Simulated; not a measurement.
**LiBr under changes of volume**

One of the cells (20.812 Å³/atom); the others are scaled copies at fixed shape and fractional positions:

```
Br Li
1.0
     0.00000    2.75065    2.75065
     2.75065    0.00000    2.75065
     2.75065    2.75065    0.00000
Br Li
1 1
Direct
  0.50000 0.50000 0.50000
  0.00000 0.00000 0.00000
```

```yaml
Program: an electronic-structure code
Functional: PBE
Potentials_or_basis: built-in PAW
Cutoff: "420 eV (not typed: the program's choice for these potentials)"
k_mesh: 8 × 8 × 8
Occupations: fermi-dirac, width 0.05 eV
Spin: no spin polarisation
```

```csv
volume (Å³/atom),energy over the lowest point (meV/atom),pressure (GPa),gap on the mesh (eV)
19.563,7.95,2.0,5.22
19.979,?,?,?
20.395,1.06,0.7,5.03
20.812,0.00,0.1,4.94
21.228,0.30,-0.4,4.85
21.644,1.84,-0.8,4.77
22.060,4.48,-1.2,4.70
```

Q: What does the run at 19.979 Å³/atom give?

A: Energy over the lowest point 3.66 meV/atom; pressure 1.3 GPa; gap on the mesh 5.12 eV.

Worked out: A Birch-Murnaghan fit of order 3 (a polynomial in V^(-2/3)) to the other rows has its minimum at 20.92 Å³/atom with B0 = V·E''(V) = 26 GPa and B' = 4.4. It gives 3.65 meV/atom at 19.979 Å³/atom, against the run's 3.66, and -dE/dV = 1.3 GPa, against 1.3. A straight line through the other rows of the gap, of slope -4.36 eV per unit of ln V (its deformation potential), gives 5.12 eV, against the run's 5.12.

Energies are extrapolated to zero smearing.

Spin-orbit coupling on Br is left out.

Timing: 7 timed runs behind this (PBE single point; inputs of 2 atoms) took 1.4 to 2.5 s of wall time each (median 1.8 s), on one thread of Intel Xeon at 2.3 GHz. Launch command: `dft run input.yaml --threads 1 --pin off --max-ram 3584MiB --backend cpu --events-out ev --progress --plain --runs-dir out`. The hosts were shared, so the times are rough. The program was a development build.
